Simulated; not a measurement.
**Na2S: two-dimensional strain map**

Theory: DFT PBE, scalar-relativistic, plane waves, PAW. The runs took a 420 eV cutoff, a Γ-centred 6×6×6 mesh and Gaussian smearing (0.05 eV). No spin polarisation. Energies are free energies at this smearing, counted from the undisturbed cell; pressure is positive in compression.

Reference structure (as given, not relaxed at this level; it stands at 0.6 GPa):

```xyz
3
Lattice="0.0000 3.2630 3.2630 3.2630 0.0000 3.2630 3.2630 3.2630 0.0000" Properties=species:S:1:pos:R:3 pbc="T T T"
Na    1.6315    1.6315    1.6315
Na    4.8945    4.8945    4.8945
S     0.0000    0.0000    0.0000
```

The cell is strained by p along both x and y and by q along z, fractional coordinates fixed. Points are written (p, q).

Energy above the undisturbed cell in meV/atom (a dash: not computed):

```
 p \ q  -0.080  -0.040  0.000  0.040  0.080
-0.080   184.5   129.0   93.4   75.9   74.7
-0.040    83.1    45.6   25.0   19.5   27.7
 0.000    34.5    10.0    0.0    3.0   17.8
 0.040    27.3    11.8    9.1   17.8   36.8
 0.080    52.2    42.8   44.8   57.1   78.4
```

Pressure in GPa:

```
 p \ q  -0.080  -0.040  0.000  0.040  0.080
-0.080    13.5    10.3    7.7    5.4    3.6
-0.040     7.7     5.4    3.5    1.9    0.6
 0.000     3.5     1.9    0.6   -0.5   -1.5
 0.040     0.6    -0.5   -1.5   -2.2   -2.9
 0.080    -1.5    -2.2   -2.9   -3.4   -3.8
```

Gap on the k-mesh in eV:

```csv
p \ q,-0.080,-0.040,0.000,0.040,0.080
-0.080,3.45,3.24,3.01,2.77,2.52
-0.040,3.05,2.94,2.76,2.57,2.36
0.000,2.69,2.60,2.51,2.35,2.19
0.040,2.36,2.28,2.21,2.14,2.01
0.080,2.06,2.00,1.94,1.89,1.83
```

Timing: 25 of the runs behind this (PBE single point; inputs of 3 atoms) took 0.57 to 1.8 s of wall time each (median 0.96 s), on one thread of Arm Neoverse V2 or virtual AMD Turin (Zen 5). Launch command: `dft run input.yaml --threads 1 --pin off --max-ram 2560MiB --backend cpu --events-out ev --progress --plain --runs-dir out`. The hosts were shared with other jobs. The program was a development build.
